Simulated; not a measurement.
# WN2: squeezing one contact

The task here is to estimate one member of a computed series from the others.

Method: DFT PBE, with the methods named in each step.

1 further run of the same task is left out (it didn't finish). Runs told in other sessions of the task aren't counted.

## The starting structure

The structure is trigonal, space group R-3m (No. 166). Conventional cell: a = 2.890 Å, b = 2.890 Å, c = 16.400 Å, α = 90.00°, β = 90.00°, γ = 120.00°. W (site symmetry -3m) has 6 W at 2.89 Å and 8 N at 2.90 to 3.06 Å in its first shell of neighbours. Around N (site symmetry 3m) lie 3 N at 1.70 Å.

As a file:

```
CELL_PARAMETERS angstrom
1.44500 0.83427 5.46667
-1.44500 0.83427 5.46667
0.00000 -1.66854 5.46667
ATOMIC_POSITIONS crystal
W 0.00000 0.00000 0.00000
N 0.17700 0.17700 0.17700
N 0.82300 0.82300 0.82300
```

Atoms are numbered in the order of the input: W1, N2, N3.

The first run:

Input file input.yaml:

```yaml
crystal:
  lattice:
    - [1.445, 0.834271139, 5.4666666667]
    - [-1.445, 0.834271139, 5.4666666667]
    - [0.0, -1.668542278, 5.4666666667]
  atoms:
    - { symbol: W, position: [0.0, 0.0, 0.0] }
    - { symbol: "N", position: [0.177, 0.177, 0.177] }
    - { symbol: "N", position: [0.823, 0.823, 0.823] }
kpoints:
  mp_grid: { grid: [11, 11, 11] }
scf:
  occupations: { method: fermi_dirac, width: 0.05 }
hamiltonian:
  xc: pbe
  pseudopotentials: { kind: all_electron, lapw: { basis_error: 0.001 } }
output:
  forces: true
  stress: true
  eigenvalues: true
  populations: true
```

On the command line:

```bash
> dft run input.yaml --threads 1 --pin off --max-ram 3072MiB --backend cpu --events-out ev --progress --plain --runs-dir out
```

Among the steps run: The bond as given, LAPW; Shortest bond scaled by 1, crystal datasets; Shortest bond scaled by 1.05, LAPW; Shortest bond scaled by 0.8, LAPW; Shortest bond scaled by 0.62, norm-conserving.

One table of the session follows, with a row left open; its other results are not shown here.

```
          method  length (Å)  F from the given length (eV/cell)  largest force (eV/Å)
            LAPW       1.362                             -1.051                 7.757
            LAPW       1.703                              0.000                 0.345
            LAPW       1.788                                  ?                     ?
             PAW       1.056                             -2.412                 8.826
             PAW       1.277                             -1.732                 8.643
             PAW       1.362                             -1.050                 7.759
             PAW       1.703                              0.000                 0.344
             PAW       1.788                             -0.017                 0.554
crystal datasets       1.703                                  –                 0.345
 norm-conserving       1.056                                  –                 8.860
```

**Question.** Estimate the row for LAPW, 1.788.

As computed: F from the given length (eV/cell): -0.017; largest force (eV/Å): 0.558.

Caveats from the session: Warnings in the runs' records: crystal datasets made, gradients without spin orbit.

Timing: 10 timed runs behind this (inputs of 3 atoms) took 2.9 s to 3.2 min of wall time each (median 16 s), on one thread of Intel Xeon 6975P-C (Granite Rapids). The hosts were shared with other jobs. The program was a development build.
